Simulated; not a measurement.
Input deck for the program, then the block of the output on the nuclei.

The cell is a computed structure from the Materials Project (it need not be an observed phase), atoms as given.

```yaml
crystal:
  lattice:
    - [4.8963178993, 0.0, 0.0]
    - [-2.4481589497, 4.2403356858, 0.0]
    - [0.0, 0.0, 11.0896951]
  atoms:
    - { symbol: Ga, position: [0.54467265, 0.54467265, 0.5] }
    - { symbol: Ga, position: [0.0, 0.45532735, 0.1666666667] }
    - { symbol: Ga, position: [0.45532735, 0.0, 0.8333333333] }
    - { symbol: P, position: [0.54515895, 0.54515895, 0.0] }
    - { symbol: P, position: [0.0, 0.45484105, 0.6666666667] }
    - { symbol: P, position: [0.45484105, 0.0, 0.3333333333] }
    - { symbol: O, position: [0.27423131, 0.4076347, 0.6289035] }
    - { symbol: O, position: [0.5923653, 0.86659661, 0.9622368333] }
    - { symbol: O, position: [0.13340339, 0.72576869, 0.2955701667] }
    - { symbol: O, position: [0.86659661, 0.5923653, 0.0377631667] }
    - { symbol: O, position: [0.72576869, 0.13340339, 0.7044298333] }
    - { symbol: O, position: [0.4076347, 0.27423131, 0.3710965] }
    - { symbol: O, position: [0.40833729, 0.32110522, 0.8922647] }
    - { symbol: O, position: [0.67889478, 0.08723207, 0.2255980333] }
    - { symbol: O, position: [0.91276793, 0.59166271, 0.5589313667] }
    - { symbol: O, position: [0.08723207, 0.67889478, 0.7744019667] }
    - { symbol: O, position: [0.59166271, 0.91276793, 0.4410686333] }
    - { symbol: O, position: [0.32110522, 0.40833729, 0.1077353] }
kpoints:
  mp_grid: { grid: [5, 5, 2] }
scf:
  occupations: { method: fermi_dirac, width: 0.02 }
hamiltonian:
  xc: pbe
  pseudopotentials: { kind: paw }
output:
  forces: true
  stress: true
  populations: true
  efg:
    quadrupole_moments_barn: { Ga: 0.107, O: -0.02558 }
    contact_densities: true
```

```sh
dft run input.yaml --threads 1 --pin off --max-ram 2560MiB --backend cpu --events-out ev --progress --plain --runs-dir out
```

Of the output, the block on the nuclei alone is shown; the set-up, the SCF iterations, energies, forces and stress are cut. One atom of each set with nearly equal values is shown.

```
--- PAW observables at the nuclei: V_zz in 10²¹ V/m², potentials from the cell's mean, atoms counted from 1 ---
  atom   1  Ga V_zz =    +3.047701   η = 0.4891   by run symmetry: allowed   C_q = +7.8852 MHz
            electrostatic potential = -4128.035342 V   contact ρ = 187381.798162 e/Å³
  atom   4  P  V_zz =    +0.389139   η = 0.8199   by run symmetry: allowed
            electrostatic potential = -1488.597374 V   contact ρ = 16006.793552 e/Å³
  atom   7  O  V_zz =   +11.216439   η = 0.3391   by run symmetry: allowed   C_q = -6.9376 MHz
            electrostatic potential = -620.018593 V   contact ρ = 2155.332547 e/Å³
  atom  13  O  V_zz =   +11.455707   η = 0.3955   by run symmetry: allowed   C_q = -7.0856 MHz
            electrostatic potential = -620.047614 V   contact ρ = 2155.176290 e/Å³
```

Hardware: 1 thread of Arm Neoverse V2 (aarch64; 8 cores open to the job, memory cap 2.5 GiB, no GPU), a shared host with a load of 1.2 a core. Wall time 27 s, CPU time 27 s, peak memory 0.51 GiB.

At this cell the PBE pressure is 7 GPa, so with PBE the cell would grow if it were relaxed. The entry's cell may itself be off. The largest force is 0.7 eV/Å, so the atoms aren't at the calculated equilibrium and relaxing them would move these values.
